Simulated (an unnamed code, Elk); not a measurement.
Do two all-electron codes agree on SrO?

```
Sr O
1.0
     0.00000    2.56980    2.56980
     2.56980    0.00000    2.56980
     2.56980    2.56980    0.00000
Sr O
1 1
Direct
  0.00000 0.00000 0.00000
  0.50000 0.50000 0.50000
```

Atom numbers follow the list: Sr1, O2.

Conventional cell: a = 5.140 Å, b = 5.140 Å, c = 5.140 Å, α = 90.00°, β = 90.00°, γ = 90.00°. Sr (atom 1) has 6 O at 2.57 Å as nearest neighbours. O (atom 2) has 6 Sr at 2.57 Å as nearest neighbours.

The cell is COD entry 1100027, as deposited and not checked against the literature; nothing was relaxed. It is an old determination, and later ones may differ.

All numbers are computed: DFT, PBE, all-electron LAPW, scalar-relativistic (unnamed code); DFT, PBE, all-electron APW+lo, Dirac cores, scalar-relativistic bands (Elk 11.2.3 with local patches).

For LAPW: a Γ-centred 8×8×8 k mesh, Fermi–Dirac smearing of 0.02 eV, basis error target 0.25 meV/atom, no spin polarisation. Elk uses a Γ-centred 9×9×9 k mesh, Fermi–Dirac smearing of 0.0136 eV, R·Kmax = 8 on the mean sphere radius, lmax = 10; local orbitals for empty d or f shells were added to the species files.

Levels are in eV from the valence-band top of each run, named by the unnamed code's filling and matched by band index.

**Question.** Give the gap or its absence and band levels at some symmetry points as each program finds them.

**Answer.** Gap: 3.31 eV, indirect from Γ to X (0.5, 0, 0.5).
| quantity | unnamed code | Elk | difference |
| --- | --- | --- | --- |
| band gap (eV) | 3.311 | 3.329 | +0.018 |
| third level below zero at K (0.375, 0.375, 0.750) | -0.933 | -0.934 | -0.001 |
| highest filled level at K (0.375, 0.375, 0.750) | -0.446 | -0.447 | -0.001 |
| lowest empty level at K (0.375, 0.375, 0.750) | 4.816 | 4.836 | +0.020 |
| third level below zero at X (0.500, 0.000, 0.500) | -0.402 | -0.403 | -0.001 |
| highest filled level at X (0.500, 0.000, 0.500) | -0.076 | -0.077 | -0.001 |
| lowest empty level at X (0.500, 0.000, 0.500) | 3.311 | 3.329 | +0.018 |
| third level below zero at W (0.500, 0.250, 0.750) | -1.108 | -1.110 | -0.002 |
| highest filled level at W (0.500, 0.250, 0.750) | -0.412 | -0.415 | -0.003 |
| lowest empty level at W (0.500, 0.250, 0.750) | 6.049 | 6.072 | +0.023 |

**Question.** How closely do the listed levels (all under 8 eV) agree, and where least?

**Answer.** On average within 8 meV; the largest difference is 23 meV, for the lowest empty level at W (0.500, 0.250, 0.750). Mesh, smearing or basis can differ between the runs, so the differences give a measure of numerical error and don't rank the programs.

Wall-clock times with 2 atoms in the input: unnamed code, 9.4 s on one thread (processor not recorded). Some hosts were shared, so the times are rough. The unnamed code was a development build.
